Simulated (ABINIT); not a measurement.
# CdTe (F-43m) in ABINIT: settings compared

One crystal, CdTe, is run at these levels: PW91, WC, PBE; tasks: equation of state, band structure.

Everything below comes from runs of ABINIT 10.8.3 (patched build). Logs are shortened: lines on timing, memory, paths and dates and some standing lists are left out, and cuts for length are marked. The log counts tension as positive stress, the text compression.

**Experimental background.**

“Multiscale insight into the Cd1-xZnxTe vibrational-mechanical properties -- High-pressure experiments and ab initio calculations”, 2023, arxiv:2306.14539 quotes, for a powder of CdTe: bulk modulus 42 ± 2 GPa.

A printed reference work, data compilation reports, for a bulk crystal of CdTe at 0 K: band gap 1.607 eV.

The runs below are set against these values where they give the same quantity.

### 1 The structure

It takes space group F-43m (No. 216, cubic). Conventional cell: a = 6.410 Å, b = 6.410 Å, c = 6.410 Å, α = 90.00°, β = 90.00°, γ = 90.00°. Te (site symmetry -43m) is surrounded by 4 Cd at 2.78 Å. Cd (site symmetry -43m) is surrounded by 4 Te at 2.78 Å.

### 2 Equation of state, PW91

run.abi reads:

```
# Datasets: one volume each
ndtset 7
getwfk -1
scalecart1 3*0.9795861087
scalecart2 3*0.9864848297
scalecart3 3*0.9932883884
scalecart4 3*1.0000000000
scalecart5 3*1.0066227096
scalecart6 3*1.0131594038
scalecart7 3*1.0196128224

# Pseudopotentials
pp_dirpath "./"
pseudos "Te.GGA_PBE-JTH.xml, Cd.GGA_PBE-JTH.xml"

# Structure
acell 3*1.0 Angstrom
rprim
     0.0000000000     3.2050000000     3.2050000000
     3.2050000000     0.0000000000     3.2050000000
     3.2050000000     3.2050000000     0.0000000000
ntypat 2
znucl 52 48
natom 2
typat 1 2
xred
     0.7500000000     0.7500000000     0.7500000000
     0.0000000000     0.0000000000     0.0000000000

# Plane-wave basis
ecut 26.0
pawecutdg 48.0
pawxcdev 0

# k points
kptopt 1
ngkpt 7 7 7
nshiftk 1
shiftk 0.0 0.0 0.0

# Exchange and correlation
ixc -109134

# Bands and occupations
nband 13
occopt 3
tsmear 0.00183747

# SCF cycle
nstep 100
tolvrs 1.0e-9

# Output
iomode 3
prtwf 1
prtden 0
prteig 0
prtebands 0
```

Potentials or basis: JTH PAW PBE v2.0.

On the command line:

```sh
$ abinit run.abi > log 2>&1
```

run.abo:

```text
.Version 10.8.3 of ABINIT
 DATASET    1 : space group F-4 3 m (#216); Bravais cF (face-center cubic)
================================================================================
 Values of the parameters that define the memory need for DATASET  1.
     intxc =       0    ionmov =       0      iscf =      17    lmnmax =      18
     lnmax =       6     mgfft =      40  mpssoang =       3    mqgrid =    3001
     natom =       2  nloc_mem =       2    nspden =       1   nspinor =       1
    nsppol =       1      nsym =      24    n1xccc =       1    ntypat =       2
    occopt =       3   xclevel =       2
       mpw =        2677          nfft =       64000          nkpt =          20
 PAW method is used; the additional fine FFT grid is defined by:
   mgfftf=        54    nfftf =    157464
================================================================================
================================================================================
[... 71 lines left out ...]
 DATASET    7 : space group F-4 3 m (#216); Bravais cF (face-center cubic)
================================================================================
 Values of the parameters that define the memory need for DATASET  7.
     intxc =       0    ionmov =       0      iscf =      17    lmnmax =      18
     lnmax =       6     mgfft =      45  mpssoang =       3    mqgrid =    3001
     natom =       2  nloc_mem =       2    nspden =       1   nspinor =       1
    nsppol =       1      nsym =      24    n1xccc =       1    ntypat =       2
    occopt =       3   xclevel =       2
       mpw =        3002          nfft =       91125          nkpt =          20
 PAW method is used; the additional fine FFT grid is defined by:
   mgfftf=        60    nfftf =    216000
================================================================================
================================================================================

--------------------------------------------------------------------------------
------------- Echo of variables that govern the present computation ------------
--------------------------------------------------------------------------------
 -outvars: echo values of preprocessed input variables --------
            acell      1.8897261259E+00  1.8897261259E+00  1.8897261259E+00 Bohr
              amu      1.27600000E+02  1.12411000E+02
             ecut      2.60000000E+01 Hartree
           getwfk          -1
              ixc     -109134
           jdtset        1    2    3    4    5    6    7
         kptrlatt        7    0    0      0    7    0      0    0    7
          kptrlen1     5.87330504E+01
          kptrlen2     5.91466770E+01
          kptrlen3     5.95545980E+01
          kptrlen4     5.99570062E+01
          kptrlen5     6.03540840E+01
          kptrlen6     6.07460046E+01
          kptrlen7     6.11329323E+01
            natom           2
            nband          13
           ndtset           7
            ngfft1         40      40      40
            ngfft2         40      40      40
            ngfft3         40      40      40
            ngfft4         40      40      40
            ngfft5         40      40      40
            ngfft6         40      40      40
            ngfft7         45      45      45
          ngfftdg1         54      54      54
          ngfftdg2         54      54      54
          ngfftdg3         54      54      54
          ngfftdg4         54      54      54
          ngfftdg5         54      54      54
          ngfftdg6         60      60      60
          ngfftdg7         60      60      60
             nkpt          20
            nstep         100
             nsym          24
           ntypat           2
           occopt           3
        pawecutdg      4.80000000E+01 Hartree
         pawxcdev           0
           prtden           0
        prtebands           0
           prteig           0
            rprim1     0.0000000000E+00  3.1395734784E+00  3.1395734784E+00
                       3.1395734784E+00  0.0000000000E+00  3.1395734784E+00
                       3.1395734784E+00  3.1395734784E+00  0.0000000000E+00
            rprim2     0.0000000000E+00  3.1616838792E+00  3.1616838792E+00
                       3.1616838792E+00  0.0000000000E+00  3.1616838792E+00
[... 34 lines left out ...]
                       0.0000000000E+00  0.0000000000E+00  0.0000000000E+00
            xcart1     8.8994010395E+00  8.8994010395E+00  8.8994010395E+00
                       0.0000000000E+00  0.0000000000E+00  0.0000000000E+00
            xcart2     8.9620749425E+00  8.9620749425E+00  8.9620749425E+00
                       0.0000000000E+00  0.0000000000E+00  0.0000000000E+00
            xcart3     9.0238843096E+00  9.0238843096E+00  9.0238843096E+00
                       0.0000000000E+00  0.0000000000E+00  0.0000000000E+00
            xcart4     9.0848583503E+00  9.0848583503E+00  9.0848583503E+00
                       0.0000000000E+00  0.0000000000E+00  0.0000000000E+00
            xcart5     9.1450247289E+00  9.1450247289E+00  9.1450247289E+00
                       0.0000000000E+00  0.0000000000E+00  0.0000000000E+00
            xcart6     9.2044096698E+00  9.2044096698E+00  9.2044096698E+00
                       0.0000000000E+00  0.0000000000E+00  0.0000000000E+00
            xcart7     9.2630380637E+00  9.2630380637E+00  9.2630380637E+00
                       0.0000000000E+00  0.0000000000E+00  0.0000000000E+00
             xred      7.5000000000E-01  7.5000000000E-01  7.5000000000E-01
                       0.0000000000E+00  0.0000000000E+00  0.0000000000E+00
            znucl       52.00000   48.00000

================================================================================

 chkinp: Checking input parameters for consistency, jdtset=   1.

 chkinp: Checking input parameters for consistency, jdtset=   2.
[... 36 lines left out ...]
 getcut: wavevector=  0.0000  0.0000  0.0000  ngfft=  54  54  54
         ecut(hartree)=     48.000   => boxcut(ratio)=   2.06430

--- Pseudopotential description ------------------------------------------------
- pspini: atom type   1  psp file is ./Te.GGA_PBE-JTH.xml
 Pseudopotential format is: paw10
 basis_size (lnmax)=  4 (lmn_size=  8), orbitals=   0   0   1   1
 Spheres core radius: rc_sph= 2.31107438
 Shapefunction is SIN type: shapef(r)=[sin(pi*r/rshp)/(pi*r/rshp)]**2
 Radius for shape functions =  2.10488624
 Compensation charge density is not taken into account in XC energy/potential

- pspini: atom type   2  psp file is ./Cd.GGA_PBE-JTH.xml
 Pseudopotential format is: paw10
 basis_size (lnmax)=  6 (lmn_size= 18), orbitals=   0   0   1   1   2   2
 Spheres core radius: rc_sph= 2.50233826
 Shapefunction is BESSEL type: shapef(r,l)=aa(1,l)*jl(q(1,l)*r)+aa(2,l)*jl(q(2,l)*r)
 Radius for shape functions =  2.31074885
 Compensation charge density is not taken into account in XC energy/potential

   2.44797133E+03                                ecore*ucvol(ha*bohr**3)
--------------------------------------------------------------------------------

================================================================================

--- !BeginCycle
iteration_state: {dtset: 1, }
solver: {iscf: 17, nstep: 100, nline: 4, wfoptalg: 10, }
tolerances: {tolvrs: 1.00E-09, }
...
[... 901 lines left out ...]
 getcut: wavevector=  0.0000  0.0000  0.0000  ngfft=  60  60  60
         ecut(hartree)=     48.000   => boxcut(ratio)=   2.21690

 getcut : COMMENT -
  Note that boxcut > 2.2 ; recall that boxcut=Gcut(box)/Gcut(sphere) = 2
  is sufficient for exact treatment of convolution.
  Such a large boxcut is a waste : you could raise ecut
  e.g. ecut=   58.975672 Hartrees makes boxcut=2

--------------------------------------------------------------------------------

-inwffil : will read wavefunctions from disk file runo_DS5_WFK.nc

================================================================================
[... 175 lines left out ...]
 getcut: wavevector=  0.0000  0.0000  0.0000  ngfft=  60  60  60
         ecut(hartree)=     48.000   => boxcut(ratio)=   2.20287

 getcut : COMMENT -
  Note that boxcut > 2.2 ; recall that boxcut=Gcut(box)/Gcut(sphere) = 2
  is sufficient for exact treatment of convolution.
  Such a large boxcut is a waste : you could raise ecut
  e.g. ecut=   58.231488 Hartrees makes boxcut=2

--------------------------------------------------------------------------------

-inwffil : will read wavefunctions from disk file runo_DS6_WFK.nc

================================================================================
[... 143 lines left out ...]
-Cartesian components of stress tensor (GPa)         [Pressure=  1.2185E+00 GPa]
- sigma(1 1)= -1.21849343E+00  sigma(3 2)=  0.00000000E+00
- sigma(2 2)= -1.21849343E+00  sigma(3 1)=  0.00000000E+00
- sigma(3 3)= -1.21849343E+00  sigma(2 1)=  0.00000000E+00

== END DATASET(S) ==============================================================
================================================================================

 -outvars: echo values of variables after computation  --------
            acell      1.8897261259E+00  1.8897261259E+00  1.8897261259E+00 Bohr
           etotal1    -5.5971201329E+01
           etotal2    -5.5973416432E+01
           etotal3    -5.5975219919E+01
           etotal4    -5.5976652595E+01
           etotal5    -5.5977752434E+01
           etotal6    -5.5978560965E+01
           etotal7    -5.5979094465E+01
            fcart1    -0.0000000000E+00 -0.0000000000E+00 -0.0000000000E+00
                      -0.0000000000E+00 -0.0000000000E+00 -0.0000000000E+00
            fcart2     7.0417702175E-31  3.3448408533E-30 -2.1125310653E-30
                      -7.0417702175E-31 -3.3448408533E-30  2.1125310653E-30
            fcart3     4.1961224403E-30 -1.3987074801E-30 -1.3987074801E-30
                      -4.1961224403E-30  1.3987074801E-30  1.3987074801E-30
            fcart4    -1.1709569372E-48  1.7366498735E-31  1.1709569372E-48
                       1.1709569372E-48 -1.7366498735E-31 -1.1709569372E-48
            fcart5    -0.0000000000E+00 -0.0000000000E+00 -0.0000000000E+00
                      -0.0000000000E+00 -0.0000000000E+00 -0.0000000000E+00
[... 38 lines left out ...]
                       0.0000000000E+00  0.0000000000E+00  0.0000000000E+00
           xangst1     4.7093602176E+00  4.7093602176E+00  4.7093602176E+00
                       0.0000000000E+00  0.0000000000E+00  0.0000000000E+00
           xangst2     4.7425258188E+00  4.7425258188E+00  4.7425258188E+00
                       0.0000000000E+00  0.0000000000E+00  0.0000000000E+00
           xangst3     4.7752339272E+00  4.7752339272E+00  4.7752339272E+00
                       0.0000000000E+00  0.0000000000E+00  0.0000000000E+00
           xangst4     4.8075000000E+00  4.8075000000E+00  4.8075000000E+00
                       0.0000000000E+00  0.0000000000E+00  0.0000000000E+00
           xangst5     4.8393386764E+00  4.8393386764E+00  4.8393386764E+00
                       0.0000000000E+00  0.0000000000E+00  0.0000000000E+00
           xangst6     4.8707638338E+00  4.8707638338E+00  4.8707638338E+00
                       0.0000000000E+00  0.0000000000E+00  0.0000000000E+00
           xangst7     4.9017886437E+00  4.9017886437E+00  4.9017886437E+00
                       0.0000000000E+00  0.0000000000E+00  0.0000000000E+00
             xred      7.5000000000E-01  7.5000000000E-01  7.5000000000E-01
                       0.0000000000E+00  0.0000000000E+00  0.0000000000E+00
 Calculation completed.
```

It took 3.2 min on 1 thread of Arm Neoverse V2, shared host; peak memory 0.22 GiB.

Results:

```
Equilibrium volume : 36.14 Å³/atom (rough: see the caveat)
Bulk modulus       : 36 GPa (rough)
```

Energy against volume, from the lowest point:
| volume (Å³/atom) | energy (meV/atom) |
| --- | --- |
| 30.947 | 107.39 |
| 31.605 | 77.25 |
| 32.263 | 52.72 |
| 32.922 | 33.22 |
| 33.580 | 18.26 |
| 34.239 | 7.26 |
| 34.897 | 0.00 |

Caveat: pressures at fixed basis lie under the slope of the energies; the minimum lies near or beyond the end of the volumes run; the PAW data sets were made with another functional, which shifts forces and pressure a little. Spin-orbit coupling is left out, which matters for the levels of Te.

### 3 Equation of state, WC

Changes to run.abi since step 2:

```diff
@@ -41,3 +41,3 @@
 # Exchange and correlation
-ixc -109134
+ixc 23
```

Potentials or basis: JTH PAW PBE v2.0.

On the command line:

```sh
$ abinit run.abi > log 2>&1
```

It took 4.2 min on 1 thread of Arm Neoverse V2, shared host; peak memory 0.21 GiB.

The run converged. Its results:

* Equilibrium volume: 34.28 Å³/atom
* Bulk modulus: 42 GPa
* Pressure derivative of the bulk modulus: 4.8

Energy against volume, from the lowest point:
```csv
volume (Å³/atom),energy (meV/atom)
30.947,51.77
31.605,32.03
32.263,17.49
32.922,7.64
33.580,1.96
34.239,0.00
34.897,1.39
```

Caveat: pressures at fixed basis lie under the slope of the energies; the PAW data sets were made with another functional, which shifts forces and pressure a little. The run has no spin-orbit coupling, so splittings on Te are missing.

### 4 Band structure, PBE

run.abi reads:

```
# Datasets: ground state, then fixed potential
ndtset 2

# Pseudopotentials
pp_dirpath "./"
pseudos "Te.GGA_PBE-JTH.xml, Cd.GGA_PBE-JTH.xml"

# Structure
acell 3*1.0 Angstrom
rprim
     0.0000000000     3.2050000000     3.2050000000
     3.2050000000     0.0000000000     3.2050000000
     3.2050000000     3.2050000000     0.0000000000
ntypat 2
znucl 52 48
natom 2
typat 1 2
xred
     0.7500000000     0.7500000000     0.7500000000
     0.0000000000     0.0000000000     0.0000000000

# Plane-wave basis
ecut 22.0
pawecutdg 44.0
pawxcdev 0

# Exchange and correlation
ixc 11

# Bands and occupations
occopt 3
tsmear 0.00183747

# SCF cycle
nstep 100

# Output
iomode 3
prtwf 0
prteig 0
prtebands 0
prtden1 1

# Dataset 1
kptopt1 1
ngkpt1 7 7 7
nshiftk1 1
shiftk1 0.0 0.0 0.0
nband1 13
tolvrs1 1.0e-9

# Dataset 2: bands along G-X-W-K-G-L-U-W-L-K
iscf2 -2
getden2 1
nband2 19
nbdbuf2 4
tolwfr2 1.0e-11
kptopt2 -9
ndivsm2 5
prteig2 1
prtvol2 -3
kptbounds2
     0.0000000000     0.0000000000     0.0000000000
     0.5000000000     0.0000000000     0.5000000000
     0.5000000000     0.2500000000     0.7500000000
     0.3750000000     0.3750000000     0.7500000000
     0.0000000000     0.0000000000     0.0000000000
     0.5000000000     0.5000000000     0.5000000000
     0.6250000000     0.2500000000     0.6250000000
     0.5000000000     0.2500000000     0.7500000000
     0.5000000000     0.5000000000     0.5000000000
     0.3750000000     0.3750000000     0.7500000000
```

On the command line:

```sh
$ abinit run.abi > log 2>&1
```

Wall time 4.6 min (1 thread of Arm Neoverse V1, shared host); peak memory 0.16 GiB.

It converged, with:

```
Free energy                                           : -1521.2234 eV
Pressure                                              : 4.4 GPa
Band gap on the k mesh                                : 0.88 eV, direct
Band gap along the path                               : 0.88 eV, direct
Valence electrons inside the program's atomic spheres : Te 3.17; Cd 10.48
```

Levels at the corners of the path, in eV from the valence-band top:
```
point  band 6  band 7  band 8  band 9  band 10  band 11  band 12  band 13
    Γ   -8.11    0.00    0.00    0.00     0.88     4.61     4.61     4.61
    X   -7.58   -4.47   -1.98   -1.98     2.54     2.66     9.03     9.44
    W   -7.48   -4.35   -2.45   -2.35     4.38     4.69     5.67     6.35
    K   -7.52   -4.37   -2.71   -1.64     2.88     4.57     7.49     7.63
    Γ   -8.11    0.00    0.00    0.00     0.88     4.61     4.61     4.61
    L   -7.73   -4.62   -0.83   -0.83     1.85     5.22     5.22     7.17
    U   -7.52   -4.37   -2.71   -1.64     2.88     4.57     7.49     7.63
    W   -7.48   -4.35   -2.45   -2.35     4.38     4.69     5.67     6.35
    L   -7.73   -4.62   -0.83   -0.83     1.85     5.22     5.22     7.17
    K   -7.52   -4.37   -2.71   -1.64     2.88     4.57     7.49     7.63
```

Caveat: spin-orbit coupling is left out, which moves the levels of the heavy elements.

### 5 Comparison with measurements

Step 3. Measured bulk modulus of CdTe: 42 GPa (powder; quoted in “Multiscale insight into the Cd1-xZnxTe vibrational-mechanical properties -- High-pressure experiments and ab initio calculations”, 2023, arxiv:2306.14539). This calculation gives 42 GPa (-0.1 %). The fit is for a static lattice scaled at fixed shape and fixed fractional positions.

Step 4. Against the measured gap of CdTe, 1.607 eV (0 K; a printed reference work, data compilation), the calculated 0.88 eV is off by -0.73 eV. Spin-orbit coupling on Cd, Te is left out. The value is that of PBE, without temperature or zero-point motion. Semilocal functionals fall short of measured gaps as a rule.
